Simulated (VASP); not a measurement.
**Zr2Ni: equation of state with PBE**

Zr2Ni:

```
Zr Ni
1.0
    -3.24375    3.24375    2.63280
     3.24375   -3.24375    2.63280
     3.24375    3.24375   -2.63280
Zr Ni
4 2
Direct
  0.33590 0.16410 0.50000
  0.83590 0.33590 0.17180
  0.66410 0.83590 0.50000
  0.16410 0.66410 0.82820
  0.25000 0.25000 0.00000
  0.75000 0.75000 0.00000
```

```json
{
  "Program": "VASP 6.6.1",
  "Task": "equation of state",
  "Functional": "PBE",
  "Potentials or basis": "VASP PAW PBE potentials, release 64 (Zr_sv, Ni)",
  "Cutoff": "520 eV",
  "k mesh": "7 × 7 × 7",
  "Occupations": "fermi-dirac, width 0.05 eV",
  "Spin": "collinear spin, ferromagnetic start",
  "Starting moments": "[0.0, 0.0, 0.0, 0.0, 1.0, 1.0] μB"
}
```

| Quantity | Value |
| --- | --- |
| Equilibrium volume | 18.49 Å³/atom |
| Bulk modulus at fixed shape and positions | 121 GPa |
| Pressure derivative of the bulk modulus | 3.8 |

Energy against volume, from the lowest point:
```csv
volume (Å³/atom),energy (meV/atom)
17.360,28.90
17.729,12.69
18.099,3.26
18.468,0.00
18.837,2.34
19.207,9.77
19.576,21.82
```

All runs of the series together: 31 min on 1 thread of Intel(R) Xeon(R) 6975P-C (Granite Rapids), on a shared host.

Caveat: the cell was scaled at fixed shape and fractional positions, which overstates the stiffness of a crystal with free parameters, most of all of layers and chains.
